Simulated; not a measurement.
**Al₂Os (I4/mmm) under strain**

Al₂Os (I4/mmm) from a database structure, relaxed with r2SCAN in a plane-wave code. The symmetry is I4/mmm (No. 139, tetragonal); a = 3.157 Å, c = 8.308 Å in the conventional setting, 13.80 Å³ an atom. Al has 5 Os at 2.60–2.81 Å and 5 Al at 2.68 Å; Os has 10 Al at 2.60–2.81 Å.

The axes x, y and z are those of this cell:
```
CELL_PARAMETERS angstrom
-1.57853 1.57853 4.15403
1.57853 -1.57853 4.15403
1.57853 1.57853 -4.15403
ATOMIC_POSITIONS crystal
Al 0.33870 0.33870 0.00000
Al 0.66130 0.66130 0.00000
Os 0.00000 0.00000 0.00000
```

Unstrained: The PBE gap is indirect, 0.300 eV (Γ–X (0.44 of the way from Γ) to k = (0.182, -0.182, -1/2)), below the direct gap of 1.255 eV at k = (0.175, 0.325, 0.175). With r2SCAN the valence top lies at Γ–X (0.44 of the way from Γ) and the conduction bottom at k = (0.182, -0.182, -1/2), 0.461 eV higher; the smallest vertical gap, at k = (0.175, 0.325, 0.175), is 1.465 eV. The HSE06 gap is indirect, 0.992 eV (Γ–X (0.44 of the way from Γ) to k = (0.182, -0.182, -1/2)), below the direct gap of 2.081 eV at k = (0.175, 0.325, 0.175). Meshes: PBE 12×12×12, r2SCAN 12×12×12, HSE06 8×8×8. Strains are changes of length per length. After each strain the atoms were relaxed again with r2SCAN in this cell and within any symmetry left, so distortions that break it or need a larger cell weren't tested; points keep the names that they have in the unstrained zone. No spin polarisation and no zero-point or thermal motion.

Changes of the least gap in eV (an overlap counts as a negative gap):
```
                            strain  volume change (%)  space group     PBE  r2SCAN   HSE06  energy rise, r2SCAN (meV/atom)
biaxial -1.71 % in x and y, z held               -3.4       I4/mmm  +0.060  +0.050  +0.055                            12.9
 isotropic -4.32 % on every length              -12.4       I4/mmm  +0.022  -0.001  +0.035                           172.1
          uniaxial +5.44 % along z               +5.4       I4/mmm  +0.046       –  -0.012                               –
 isotropic +1.16 % on every length               +3.5       I4/mmm  -0.023  -0.017  -0.028                            10.3
```

Biaxial -1.71 % in x and y, z held. HSE06: the gap goes from 0.992 to 1.047 eV (+0.055 eV); the edges go from Γ–X (0.44) → (0.182, -0.182, -1/2) to Γ–X (0.45) → (0.188, -0.188, -1/2). Stress change with r2SCAN, compression positive: xx +9.16, yy +9.16, zz +4.71 GPa.

Isotropic -4.32 % on every length. HSE06: the gap goes from 0.992 to 1.027 eV (+0.035 eV); the edges go from Γ–X (0.44) → (0.182, -0.182, -1/2) to Γ–X (0.44) → (0.195, -0.195, -1/2). Stress change with r2SCAN, compression positive: xx +35.83, yy +35.83, zz +36.79 GPa.

Uniaxial +5.44 % along z, other directions held. HSE06: the gap goes from 0.992 to 0.980 eV (-0.012 eV); the edges go from Γ–X (0.44) → (0.182, -0.182, -1/2) to Γ–X (0.46) → (0.346, -0.349, 0.349). Stress change with PBE, compression positive: xx -6.17, yy -6.17, zz -14.53 GPa.

Isotropic +1.16 % on every length. HSE06: the gap goes from 0.992 to 0.964 eV (-0.028 eV); the edges go from Γ–X (0.44) → (0.182, -0.182, -1/2) to Γ–X (0.44) → (0.180, -0.180, -1/2). Stress change with r2SCAN, compression positive: xx -6.61, yy -6.61, zz -6.58 GPa.

Spin-orbit coupling is left out, which matters wherever the heavy atoms make up the band edges.

Where an edge lies off the special points, it is a point of the mesh or the k point where a search put PBE's edge or least direct gap, reused for the other functionals, whose own edges may lie a little apart.

Coordinates of k points refer to the reciprocal vectors of the primitive cell of the runs.

Wall times with 3 atoms in the input: PBE single point (5 runs), 1.7 to 2.2 s each; r2SCAN single point (4 runs), 4.4 to 4.8 s each; HSE06 single point (5 runs), 1.7 to 2.2 min each. They ran on 4 threads of Arm Neoverse V1. Launch command: `dft run input.yaml --threads 4 --pin off --max-ram 4608MiB --backend cpu --events-out ev --progress --plain --runs-dir out`. Each time covers all that its run computed. The hosts were shared, so the times are rough. The program was a development build.
